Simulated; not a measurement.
A relaxation computed with an electronic-structure code, from input to last step.

```yaml
crystal:
  lattice:
    - [-1.8965, 1.8965, 4.35245]
    - [1.8965, -1.8965, 4.35245]
    - [1.8965, 1.8965, -4.35245]
  atoms:
    - { symbol: Nb, position: [0.0, 0.0, 0.0] }
    - { symbol: Ga, position: [0.5, 0.5, 0.0] }
    - { symbol: Ga, position: [0.75, 0.25, 0.5] }
    - { symbol: Ga, position: [0.25, 0.75, 0.5] }
basis:
  ecutwfc: 420
kpoints:
  mp_grid: { grid: [16, 16, 16] }
hamiltonian:
  xc: pbe
scf:
  occupations: { method: gaussian, width: 0.1 }
output:
  forces: true
  stress: true
  eigenvalues: true
relax:
  adjacent_minimum: "off"
  f_tol: 0.005
  max_steps: 80
  cell: { stress_tol: 0.05 }
```

```bash
dft run input.yaml --threads 1 --pin off --max-ram 2560MiB --backend cpu --events-out ev --progress --plain --runs-dir out
```

Level of theory: DFT PBE, scalar-relativistic, plane waves, PAW.

Of 5 frames 5 are shown, positions in Å and forces in eV/Å; the SCF threshold varies from step to step. Steps run on the plane waves of an earlier cell, with a Pulay correction in the pressure. The basis is chosen afresh for the last frame, the zero of the energies, and at times for earlier ones too; energy and pressure step there, also at an unchanged geometry.

```xyz
4
Lattice="-1.8965 1.8965 4.3525 1.8965 -1.8965 4.3525 1.8965 1.8965 -4.3525" Properties=species:S:1:pos:R:3:forces:R:3 pbc="T T T" step=1 free_energy_over_end_meV_per_atom=4.82 pressure_GPa=3.59
Nb    0.0000    0.0000    0.0000    0.0000    0.0000    0.0000
Ga    0.0000    0.0000    4.3525    0.0000    0.0000    0.0000
Ga    0.0000    1.8965    2.1762    0.0000    0.0000    0.0000
Ga    1.8965    0.0000    2.1762    0.0000    0.0000    0.0000
4
Lattice="-1.9182 1.9182 4.4556 1.9182 -1.9182 4.4556 1.9182 1.9182 -4.4556" Properties=species:S:1:pos:R:3:forces:R:3 pbc="T T T" step=2 free_energy_over_end_meV_per_atom=2.80 pressure_GPa=-2.08
Nb    0.0000    0.0000    0.0000    0.0000    0.0000    0.0000
Ga    0.0000    0.0000    4.4556    0.0000    0.0000    0.0000
Ga    0.0000    1.9182    2.2278    0.0000    0.0000    0.0000
Ga    1.9182    0.0000    2.2278    0.0000    0.0000    0.0000
4
Lattice="-1.9124 1.9124 4.4045 1.9124 -1.9124 4.4045 1.9124 1.9124 -4.4045" Properties=species:S:1:pos:R:3:forces:R:3 pbc="T T T" step=3 free_energy_over_end_meV_per_atom=0.18 pressure_GPa=-0.10
Nb    0.0000    0.0000    0.0000    0.0000    0.0000    0.0000
Ga    0.0000    0.0000    4.4045    0.0000    0.0000    0.0000
Ga    0.0000    1.9124    2.2023    0.0000    0.0000    0.0000
Ga    1.9124    0.0000    2.2023    0.0000    0.0000    0.0000
4
Lattice="-1.9124 1.9124 4.4005 1.9124 -1.9124 4.4005 1.9124 1.9124 -4.4005" Properties=species:S:1:pos:R:3:forces:R:3 pbc="T T T" step=4 free_energy_over_end_meV_per_atom=0.16 pressure_GPa=0.01
Nb    0.0000    0.0000    0.0000    0.0000    0.0000    0.0000
Ga    0.0000    0.0000    4.4005    0.0000    0.0000    0.0000
Ga    0.0000    1.9124    2.2002    0.0000    0.0000    0.0000
Ga    1.9124    0.0000    2.2002    0.0000    0.0000    0.0000
4
Lattice="-1.9124 1.9124 4.4005 1.9124 -1.9124 4.4005 1.9124 1.9124 -4.4005" Properties=species:S:1:pos:R:3:forces:R:3 pbc="T T T" step=5 free_energy_over_end_meV_per_atom=0.00 pressure_GPa=0.01
Nb    0.0000    0.0000    0.0000    0.0000    0.0000    0.0000
Ga    0.0000    0.0000    4.4005    0.0000    0.0000    0.0000
Ga    0.0000    1.9124    2.2002    0.0000    0.0000    0.0000
Ga    1.9124    0.0000    2.2002    0.0000    0.0000    0.0000
```

It took 3.8 min on 1 thread of Arm Neoverse V1 (shared host), peak memory 0.78 GiB.